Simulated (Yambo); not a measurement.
# AlAs (F-43m) in Yambo: further runs

The runs below take AlAs through G0W0 quasiparticle levels, Hartree-Fock levels, optical spectrum, with LDA.

Everything below comes from runs of Yambo 5.3.0. Logs are shortened: lines on timing, memory, paths and dates and some standing lists are left out, and cuts for length are marked.

## Step 1: The structure

It takes space group F-43m (No. 216, cubic). The conventional cell has a = 5.661 Å, b = 5.661 Å, c = 5.661 Å, α = 90.00°, β = 90.00°, γ = 90.00°. Around As (site symmetry -43m) lie 4 Al at 2.45 Å. Around Al (site symmetry -43m) lie 4 As at 2.45 Å.

## Step 2: G0W0 quasiparticle levels, LDA

g0w00.in

```
gw0
dyson
el_el_corr
rim_cut
HF_and_locXC
ppa
em1d
RandQpts= 1000000
RandGvec= 50 RL
EXXRLvcs= 80 Ry
VXCRLvcs= 80 Ry
Chimod= "HARTREE"
% BndsRnXp
 1 | 159 |
%
NGsBlkXp= 6 Ry
% LongDrXp
 1 | 1 | 1 |
%
PPAPntXp= 27.21138 eV
% GbndRnge
 1 | 159 |
%
GTermKind= "BG"
DysSolver= "n"
ExtendOut
% QPkrange
 1 | 1 | 8 | 10 |
 13 | 13 | 8 | 10 |
%
```

scf.in

```
&CONTROL
  calculation = 'scf'
  prefix = 'pwscf'
  outdir = './tmp'
  pseudo_dir = './pseudo'
/
&SYSTEM
  ibrav = 0
  nat = 2
  ntyp = 2
  ecutwfc = 80
  nbnd = 15
  occupations = 'smearing'
  smearing = 'fd'
  degauss = 0.00367493
  force_symmorphic = .true.
/
&ELECTRONS
  conv_thr = 4d-10
  electron_maxstep = 120
  mixing_beta = 0.5
/
ATOMIC_SPECIES
As    74.9216 As.upf
Al    26.9815 Al.upf
CELL_PARAMETERS angstrom
   0.0000000000    2.8304000000    2.8304000000
   2.8304000000    0.0000000000    2.8304000000
   2.8304000000    2.8304000000    0.0000000000
ATOMIC_POSITIONS crystal
As     0.7500000000    0.7500000000    0.7500000000
Al     0.0000000000    0.0000000000    0.0000000000
K_POINTS automatic
8 8 8 0 0 0
```

nscf.in

```
&CONTROL
  calculation = 'nscf'
  prefix = 'pwscf'
  outdir = './tmp'
  pseudo_dir = './pseudo'
/
&SYSTEM
  ibrav = 0
  nat = 2
  ntyp = 2
  ecutwfc = 80
  nbnd = 159
  occupations = 'fixed'
  force_symmorphic = .true.
/
&ELECTRONS
  conv_thr = 1d-08
  diago_full_acc = .true.
  diago_thr_init = 1d-06
/
ATOMIC_SPECIES
As    74.9216 As.upf
Al    26.9815 Al.upf
CELL_PARAMETERS angstrom
   0.0000000000    2.8304000000    2.8304000000
   2.8304000000    0.0000000000    2.8304000000
   2.8304000000    2.8304000000    0.0000000000
ATOMIC_POSITIONS crystal
As     0.7500000000    0.7500000000    0.7500000000
Al     0.0000000000    0.0000000000    0.0000000000
K_POINTS automatic
6 6 6 0 0 0
```

Potentials or basis: PseudoDojo 0.4.1 SR LDA standard.

Command:

```bash
OMP_NUM_THREADS=1 pw.x -in scf.in > scf.out
OMP_NUM_THREADS=1 pw.x -in nscf.in > nscf.out
cd tmp/pwscf.save; p2y; mv SAVE ../..; cd ../..
OMP_NUM_THREADS=1 yambo
OMP_NUM_THREADS=1 yambo -F g0w00.in -J g0w00 -C g0w00_out
```

Yambo's report:

```text
[... sections 02.01 to 02.04 as in the set-up run ...]

  [02.05] Energies & Occupations
  ==============================

  [X] === General ===
  [X] Electronic Temperature                        :  0.000000  0.000000 [eV K]
  [X] Bosonic    Temperature                        :  0.000000  0.000000 [eV K]
  [X] Finite Temperature mode                       : no
  [X] El. density                                   :  0.39692E+24 [cm-3]
  [X] Fermi Level                                   :  6.247754 [eV]

  [X] === Gaps and Widths ===
  [X] Conduction Band Min                           :  1.353625 [eV]
  [X] Valence Band Max                              :  0.000000 [eV]
  [X] Filled Bands                                  :   9
  [X] Empty Bands                                   :   10  159
  [X] Direct Gap                                    :  1.838096 [eV]
  [X] Direct Gap localized at k                     :  1
  [X] Indirect Gap                                  :  1.353625 [eV]
  [X] Indirect Gap between kpts                     :   1  13
  [X] Last valence band width                       :  2.696782 [eV]
  [X] 1st conduction band width                     :  2.515533 [eV]

 [03] Transferred momenta grid and indexing
 ==========================================

 IBZ Q-points                                      :  16
 BZ  Q-points                                      :  216

 K/Q-points units:
 rlu = crystal or reduced units; cc = cartesian coordinates; iku = interal k-units

 Q [ 1]         [rlu]:  0.000000  0.000000  0.000000
 Q [ 2]         [rlu]: -0.79762E-17  0.59016E-17  0.16667
 Q [ 3]         [rlu]: -0.15952E-16  0.11803E-16  0.33333
 Q [ 4]         [rlu]: -0.16211E-16 -0.16211E-16 -0.50000
 Q [ 5]         [rlu]: -0.64815E-17  0.16667      0.16667
 Q [ 6]         [rlu]: -0.21854E-16  0.16667      0.33333
 Q [ 7]         [rlu]: -0.76962E-17  0.16667      0.50000
 Q [ 8]         [rlu]: -0.16211E-16  0.16667     -0.33333
 Q [ 9]         [rlu]: -0.11803E-16  0.16667     -0.16667
 Q [10]         [rlu]: -0.12963E-16  0.33333      0.33333
 Q [11]         [rlu]: -0.21854E-16  0.33333      0.50000
 Q [12]         [rlu]: -0.23606E-16  0.33333     -0.33333
 Q [13]         [rlu]:  0.19445E-16 -0.50000     -0.50000
 Q [14]         [rlu]:  0.166667  0.333333  0.500000
 Q [15]         [rlu]:  0.166667  0.333333 -0.333333
 Q [16]         [rlu]:  0.166667 -0.500000 -0.333333

 [04] Coloumb potential Random Integration (RIM)
 ===============================================

  [04.01] RIM initialization
  ==========================

  * Diagonal components only detected *

  8 x (sBL volume)        :  0.030020 [a.u.]
  sBZ random points       :  1000000
  Points outside the sBZ  :   7999624
  RL volume               :  0.810531 [a.u.]
  Integrated volume       :  0.810569 [a.u.]

  [04.02] RIM integrals
  =====================

  Gamma point sphere radius             :  0.056375 [a.u.]
  Points outside the sphere             :   799635
  [Int_sBZ(q=0) 1/q^2]*(Vol_sBZ)^(-1/3) =:  7.763403
                                 should be <:  7.795600
  [WR./g0w00//ndb.RIM]------------------------------------------------------------
   Brillouin Zone Q/K grids (IBZ/BZ)                :   16  216   16  216
   Coulomb cutoff potential                         : none
   Coulombian RL components                         :   51
   Coulombian diagonal components                   : yes
   RIM random points                                :  1000000
   RIM  RL volume             [a.u.]                :  0.810569
   Real RL volume             [a.u.]                :  0.810531
   Eps^-1 reference component                       : 0
   Eps^-1 components                                :  0.000000  0.000000  0.000000
   RIM anysotropy factor                            :  0.000000

  Summary of Coulomb integrals for non-metallic bands |Q|[au] RIM/Bare

  Q [1] 0.100000E-4 0.995870 * Q [2] 0.169556 1.065375
  Q [5] 0.195786 1.063621 * Q [9] 0.276883 1.025346
  Q [6] 0.324675 1.019240 * Q [3] 0.339112 1.016906
  Q [10] 0.391572 1.013309 * Q [8] 0.426706 1.010248
  Q [14] 0.437791 1.010321 * Q [7] 0.479576 1.008591
  Q [11] 0.508667 1.007725 * Q [4] 0.508667 1.007109
  Q [12] 0.553767 1.006045 * Q [15] 0.579143 1.005519
  Q [13] 0.587358 1.005640 * Q [16] 0.619130 1.005088

 [05] Dipoles
 ============

  [05.01] Setup: observables and procedures
  =========================================
[... 52 lines left out ...]
  PPA Im  energy                                   :  27.21138 eV
 [X-CG] R(p) Tot o/o(of R):   38148  291600     100
 [X-CG] R(p) Tot o/o(of R):   24741  291600     100
 [X-CG] R(p) Tot o/o(of R):   37033  291600     100
 [X-CG] R(p) Tot o/o(of R):   54967  291600     100
 [X-CG] R(p) Tot o/o(of R):   52152  291600     100
 [X-CG] R(p) Tot o/o(of R):   49676  291600     100
 [X-CG] R(p) Tot o/o(of R):   47481  291600     100
 [X-CG] R(p) Tot o/o(of R):   36613  291600     100
 [X-CG] R(p) Tot o/o(of R):   51869  291600     100
 [X-CG] R(p) Tot o/o(of R):   46136  291600     100
 [X-CG] R(p) Tot o/o(of R):   24741  291600     100
 [X-CG] R(p) Tot o/o(of R):   55774  291600     100
 [X-CG] R(p) Tot o/o(of R):   53810  291600     100
 [X-CG] R(p) Tot o/o(of R):   46662  291600     100

 [07] Local Exchange-Correlation + Non-Local Fock
 ================================================

 [VXC] Plane waves :   3719
 [EXS] Plane waves :   3719

 QP @ state[ 1 ] K range:  1  1
 QP @ state[ 1 ] b range:   8  10
 QP @ state[ 2 ] K range:  13  13
 QP @ state[ 2 ] b range:   8  10

 [xc] Functional : Slater exchange(X)+Perdew & Wang(C)
 [xc] LIBXC used to calculate xc functional
  PP Number of Atomic Species                      :  2
  NLCC RL compoments                               :  29603
  PP Number of Atomic Species                      :  2
  NLCC RL compoments                               :  29603
 [WR./g0w00//ndb.HF_and_locXC]---------------------------------------------------
  Brillouin Zone Q/K grids (IBZ/BZ)                :   16  216   16  216
  RL vectors                                       :   4645 [WF]
  Fragmentation                                    : no
  Electronic Temperature                           :  0.000000 [K]
  Bosonic    Temperature                           :  0.000000 [K]
  Green`s function   wavefunctions                 : Slater exchange(X)+Perdew & Wang(C)
  Total number of QP states                        :   6
  Exchange RL vectors                              :   3719
  Exchange summation bands                         :   9
  RIM RL components                                :   51
  RIM random points                                :  1000000

 [xc] E_xc :  -11.50912 [Ha]
      E_xc :  -23.01824 [Ry]

  Local XC kind (lXC) : Slater exchange(X)+Perdew & Wang(C)
  Non-Local XC kind (nlXC) : Hartree-Fock

  Corrections @ K [1] :  [eV]
 <8|nlXC|8> = -15.08396  0.70595E-17 <8|lXC|8> = -12.75851  0.10401E-15
 <9|nlXC|9> = -15.08396 -0.88952E-17 <9|lXC|9> = -12.75851 -0.94408E-16
 <10|nlXC|10> = -8.014551 -0.30438E-17 <10|lXC|10> = -11.85322  0.94406E-16

  Corrections @ K [13] :  [eV]
 <8|nlXC|8> = -14.51980  0.15388E-16 <8|lXC|8> = -11.43957  0.47204E-16
 <9|nlXC|9> = -14.51980 -0.18269E-17 <9|lXC|9> = -11.43957 -0.11801E-15
 <10|nlXC|10> = -4.783982  0.19746E-17 <10|lXC|10> = -8.559297  0.47204E-16

 [08] Dyson equation: Newton solver
 ==================================

 [WARNING] Response block size in GW reduced to 89      RL (3277    mHa)

  [08.01] G0W0 (W PPA)
  ====================

  [  GW  ] Bands range     :    1  159
  [GW/PPA] G damping       :  0.100000 [eV]

  QP @ state[ 1 ] K range:  1  1
  QP @ state[ 1 ] b range:   8  10
  QP @ state[ 2 ] K range:  13  13
  QP @ state[ 2 ] b range:   8  10
[... 51 lines left out ...]
   :: Time ordering fails/rest    :  0.499074
   :: Mean rel dev of PP cond     :  0.522610
   Current Q-pt index             :  14
   :: PP condition fails/total    :  0.554475
   :: Time ordering fails/rest    :  0.499575
   :: Mean rel dev of PP cond     :  0.554146
   Current Q-pt index             :  15
   :: PP condition fails/total    :  0.540083
   :: Time ordering fails/rest    :  0.500686
   :: Mean rel dev of PP cond     :  0.539771
   Current Q-pt index             :  16
   :: PP condition fails/total    :  0.534528
   :: Time ordering fails/rest    :  0.496338
   :: Mean rel dev of PP cond     :  0.534238

  [08.02] QP properties and I/O
  =============================

  Legend (energies in eV)
  - B  : Band       - Eo  : bare energy
  - E  : QP energy  - Z   : Renormalization factor
  - So : Sc(Eo)     - S   : Sc(E)
  - dSp: Sc derivative precision

  - lXC: Local XC (Slater exchange(X)+Perdew & Wang(C))
  -nlXC: non-Local XC (Hartree-Fock)

  QP [eV] @ K [1] (iku):  0.000000  0.000000  0.000000
   B=8 Eo= -0.00 E= -0.89 E-Eo= -0.89 Re(Z)=0.79 Im(Z)=-0.152978E-2 nlXC= -15.0840 lXC= -12.7585 So=  1.19217
   B=9 Eo=  0.00 E= -0.89 E-Eo= -0.89 Re(Z)=0.79 Im(Z)=-0.152978E-2 nlXC= -15.0840 lXC= -12.7585 So=  1.19392
   B=10 Eo=  1.84 E=  2.01 E-Eo=  0.17 Re(Z)=0.79 Im(Z)=-0.148546E-2 nlXC= -8.01455 lXC= -11.8532 So= -3.62159

  QP [eV] @ K [13] (iku): -0.500000  0.000000  0.000000
   B=8 Eo= -2.17 E= -3.13 E-Eo= -0.96 Re(Z)=0.77 Im(Z)=-0.172918E-2 nlXC= -14.5198 lXC= -11.4396 So=  1.83850
   B=9 Eo= -2.17 E= -3.13 E-Eo= -0.95 Re(Z)=0.77 Im(Z)=-0.172919E-2 nlXC= -14.5198 lXC= -11.4396 So=  1.84529
   B=10 Eo=  1.35 E=  1.45 E-Eo=  0.10 Re(Z)=0.80 Im(Z)=-0.150783E-2 nlXC= -4.78398 lXC= -8.55930 So= -3.65455

  [WR./g0w00//ndb.QP]-------------------------------------------------------------
   Lattice constants                                :  5.348681  5.348681  5.348681
   Coulomb cutoff potential                         : none
   Electronic Temperature                           :  0.000000 [K]
   Bosonic    Temperature                           :  0.000000 [K]
   Green`s function   energies                      : Slater exchange(X)+Perdew & Wang(C)
   wavefunctions                                    : Slater exchange(X)+Perdew & Wang(C)
   PPA    diel. fun.  energies                      : Slater exchange(X)+Perdew & Wang(C)
   wavefunctions                                    : Slater exchange(X)+Perdew & Wang(C)
   QP tot states                                    :   6
   GW solver                                        : Newton
   GW approximation                                 : PPA
   PPA imaginary Energy                             :  27.21138 ev
   RIM G`s                                          :   51
   RIM random pts                                   :  1000000
   dS/dw steps                                      :  2
   dS/dw step                                       :  0.100000 ev
   X G`s                                            :   89 used
   X G`s                                            :   89 disk
   X bands                                          :    1  159
   X poles                                          :  100.0000 o/o
   X e/h E range                                    : -1.000000 -1.000000 ev
   X Hxc Kernel                                     : HARTREE
   X BZ energy Double Grid                          : no
   X Optical Averaged directions                    : none
   Sc/G bands                                       :    1  159
   Sc/G damping                                     :  0.100000 ev
   Sc bands terminator                              : yes
   Sc terminator kind                               : BG
   Sc Terminator pole                               :  40.81708
   Sx RL components                                 :   3719

   QP @ state[ 1 ] K range                          :  1  1
   QP @ state[ 1 ] b range                          :   8  10
   QP @ state[ 2 ] K range                          :  13  13
   QP @ state[ 2 ] b range                          :   8  10
   GF energies kind                                 : Slater exchange(X)+Perdew & Wang(C)
   GF WF`s kind                                     : Slater exchange(X)+Perdew & Wang(C)
   Xs energies kind                                 : Slater exchange(X)+Perdew & Wang(C)
   Xs WF`s kind                                     : Slater exchange(X)+Perdew & Wang(C)
```

Run time: 22 min. Hardware: 1 thread of Arm Neoverse V1, shared host; peak memory 0.79 GiB.

Results:

* Band gap on the k mesh, mean-field level: 1.35 eV, indirect (least direct gap 1.84 eV)
* Quasiparticle gap: 2.34 eV
* Least direct quasiparticle gap: 2.90 eV
* Quasiparticle gap at Γ: 2.90 eV
* Band gap of the same states before the correction: 1.35 eV

Quasiparticle terms (eV):
```tsv
k point	band	Kohn-Sham level	Vxc	Σx	Σc	Z	result
(0.000, 0.000, 0.000)	8	0.00	-12.76	-15.08	1.19	0.79	-0.89
(0.000, 0.000, 0.000)	9	0.00	-12.76	-15.08	1.19	0.79	-0.89
(0.000, 0.000, 0.000)	10	1.84	-11.85	-8.01	-3.62	0.79	2.01
(0.000, -0.500, -0.500)	8	-2.17	-11.44	-14.52	1.84	0.77	-3.13
(0.000, -0.500, -0.500)	9	-2.17	-11.44	-14.52	1.85	0.77	-3.13
(0.000, -0.500, -0.500)	10	1.35	-8.56	-4.78	-3.65	0.80	1.45
```

Caveat: the potentials hold a filled d shell without the s and p states of that shell, which can shift GW gaps by tenths of an eV, either way; this version prints the column dSc/dw multiplied by 27.2; the terminator is approximate in this version, by hundredths of an eV. A k mesh can miss the band edges.

(Continued in part 2 of 3.)
